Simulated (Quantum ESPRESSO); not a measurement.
The system is PbO (Litharge).

```
Pb O
1.0
     3.99000    0.00000    0.00000
     0.00000    3.99000    0.00000
     0.00000    0.00000    5.01000
Pb O
2 2
Direct
  0.50000 0.00000 0.76000
  0.00000 0.50000 0.24000
  0.50000 0.50000 0.00000
  0.00000 0.00000 0.00000
```

Program: Quantum ESPRESSO 7.5. Alike in all runs: task dielectric tensor; no spin polarisation; cell as given; cutoff (eV) 612; smearing fermi-dirac 0.05 eV. Hardware: 1 thread of Intel(R) Xeon(R) Processor @ 2.50GHz (Skylake/Cascade Lake), with other jobs on the host.

Problem. Order these runs on this cell by their wall time, lowest first.
A. level LDA; potentials or basis GBRV 1.5 LDA; k mesh 8 × 8 × 6, shifted; form of the LDA correlation PZ81; mesh quality not flagged
B. level LDA; potentials or basis GBRV 1.5 LDA; k mesh 2 × 2 × 2, shifted; form of the LDA correlation PZ81; mesh quality coarse
C. level WC; potentials or basis GBRV 1.5 PBE; k mesh 6 × 6 × 4, shifted; mesh quality not flagged

Solution. B (140 s), C (570 s), A (1400 s).

Caveats: some runs use coarse meshes; the cell is more than 3 GPa from zero pressure, which shifts response properties (some runs).

Runs at the PBE level aren't shown here.
